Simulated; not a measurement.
Set up this calculation, as the native input.

| Property | Result |
| --- | --- |
| Task | optical spectrum |
| Functional | PBEsol |
| Potentials or basis | all-electron LAPW, scalar-relativistic |
| Cutoff | 264 eV (chosen from the basis error) |
| Basis error allowed | 0.0005 eV/atom |
| Occupations | tetrahedron |
| Spin | no spin polarisation |
| Hubbard terms | Ti d U = 6.2 eV |
| Start of the occupations | auto |
| Double counting | fll |
| Hubbard projectors | atomic |
| Optics k mesh | 13 × 13 × 12 |
| Broadening | 0.2 eV |

The system is TiS.

```
Ti S
1.0
     3.26717    0.00000    0.00000
    -1.63359    2.82945    0.00000
     0.00000    0.00000    3.21706
Ti S
1 1
Direct
  0.66667 0.33333 0.00000
  0.00000 0.00000 0.50000
```

The cell comes from a database or a generator and needn't be the stable form of this composition.

These files were run (other wordings do the same):

input.yaml

```yaml
crystal:
  lattice: { a: 3.26717078, b: 3.26717078, c: 3.21706211, alpha: 90.0, beta: 90.0, gamma: 120.0 }
  space_group: 187
  setting: { hermann_mauguin: P-6m2 }
  reduce_to_primitive: true
  atoms:
    - { symbol: Ti, position: [0.6666666667, 0.3333333333, 0.0] }
    - { symbol: S, position: [0.0, 0.0, 0.5] }
kpoints:
  mp_grid: { kspacing: 0.25 }
scf:
  occupations: { method: tetrahedron }
hamiltonian:
  xc: pbesol
  pseudopotentials: { kind: all_electron, lapw: { basis_error: 0.0005 } }
  hubbard:
    sites: [{ species: Ti, l: d, u_eff: 6.2 }]
    double_counting: fll
    projectors: atomic
output:
  eigenvalues: true
  hubbard: {}
  optics:
    e_range: [0, 10]
    de: 0.1
    sigma: 0.2
    nscf_kmesh: { grid: [13, 13, 12] }
```

Potentials or basis: all-electron LAPW, scalar-relativistic.

Run with:

```console
$ dft run input.yaml --threads 1 --pin off --max-ram 2560MiB --backend cpu --events-out ev --progress --plain --runs-dir out
```

Results of the run:

| Quantity | Value |
| --- | --- |
| Band gap on the k mesh | none (metal or under the smearing width) |

Caveat: local fields are left out; U is the effective U less J, on atomic orbitals that reach past the spheres; independent-particle spectra lack excitons; the intraband (Drude) part of a metal's response may be missing; U without spin polarisation on a metal has little footing.

Run time: 110 s on 1 thread of Intel(R) Xeon(R) Platinum 8488C (Sapphire Rapids), on a shared host, peak memory 0.49 GiB.
